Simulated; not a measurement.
Sn$_{2}$Ir: do energies and stresses tell the same story?

Computed with DFT r2SCAN, scalar-relativistic, plane waves, PAW.

Cutoff 500 eV; k points 12×12×12 on the computed 3-atom cell (Γ-centred); Gaussian smearing, width 0.10 eV; no spin polarisation.

Relaxed cell: Fm-3m, a = 6.365 Å, b = 6.365 Å, c = 6.365 Å, α = 90.00°, β = 90.00°, γ = 90.00°, 3 atoms in the primitive cell. Whether it is the stable form of this composition wasn't checked.

Energies at zero smearing and pressures from the stress tensor, at volumes with shape and atoms relaxed:
```csv
V (Å³/atom),E − E(first) (meV/atom),P (GPa)
18.909,0.00,22.95
19.554,-77.28,15.69
20.198,-127.64,9.49
20.843,-154.91,4.27
21.487,-162.96,0.00
22.132,-155.58,-3.46
22.777,-135.71,-6.32
23.636,-93.30,-9.41
```

Check P = −dE/dV between neighbouring volumes, and get the bulk modulus from the pressures alone.

With 1 eV/Å³ = 160.2 GPa:
| middle V (Å³/atom) | −ΔE/ΔV (GPa) | mean P (GPa) |
| --- | --- | --- |
| 19.231 | 19.208 | 19.324 |
| 19.876 | 12.517 | 12.590 |
| 20.521 | 6.778 | 6.880 |
| 21.165 | 2.002 | 2.137 |
| 21.810 | -1.834 | -1.731 |
| 22.454 | -4.941 | -4.893 |
| 23.206 | -7.904 | -7.865 |

The two differ by 0.13 GPa at most. The mean of two end pressures misses the average over a step by about ΔV² P″/12, up to 0.09 GPa here; with that taken off 0.07 GPa remains. The stress is the derivative of the free energy, not of the energy at zero smearing, and with free energies 0.02 GPa remains. Around V = 21.487 Å³/atom, the two neighbours give B = −V ΔP/ΔV = 21.487 × 7.74 / 1.289 = 128.9 GPa, against B0 = 127.9 GPa from the Birch–Murnaghan fit of the energies.

Spin–orbit coupling is left out, which can shift energies with elements as heavy as these.

Wall-clock times with 3 atoms in the input, where recorded: r2SCAN single point (8 runs), 16 to 81 s each; r2SCAN cell relaxation, 1.7 min. They ran on one thread of Arm Neoverse V1. Launch command: `dft run input.yaml --threads 1 --pin off --max-ram 2560MiB --backend cpu --events-out ev --progress --plain --runs-dir out`. This isn't a like-for-like benchmark. The hosts were shared, and the program was a development build.
